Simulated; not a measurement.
## Sn2Ir: the effect of functional

Crystal: Sn2Ir.

```
Ir Sn
1.0
     0.00000    3.16900    3.16900
     3.16900    0.00000    3.16900
     3.16900    3.16900    0.00000
Ir Sn
1 2
Direct
  0.00000 0.00000 0.00000
  0.75000 0.75000 0.75000
  0.25000 0.25000 0.25000
```

Alike in all runs:

| Item | Value |
| --- | --- |
| Program | unnamed code |
| Task | band structure |
| Potentials or basis | built-in PAW |
| k mesh | 4 × 4 × 4 |
| Occupations | fermi-dirac, width 0.05 eV |
| Spin | no spin polarisation |

| functional | cutoff | pressure (GPa) |
| --- | --- | --- |
| LDA | 420 eV (not typed: the program's choice for these potentials) | ? |
| PBEsol | 420 eV (not typed: the program's choice for these potentials) | -0.7 |
| r2SCAN | 500 eV (not typed: the program's choice for these potentials) | 0.5 |

Task: What does the run with functional LDA give?

Result: Pressure -3.0 GPa.

Caveats: all runs use coarse meshes; the PAW data sets come from PBE, with cores solved anew for the run's functional, which leaves a small shift of forces and pressure.

Runs at the PBE level aren't shown here.

Wall-clock times with 3 atoms in the input: PBEsol band structure, 4.2 s; LDA band structure, 5.9 s; r2SCAN band structure, 8.5 s. They ran on 2 threads of Arm Neoverse V1. The times give a sense of scale, and aren't a controlled comparison. The hosts were shared, so the times are rough. The program was a development build.
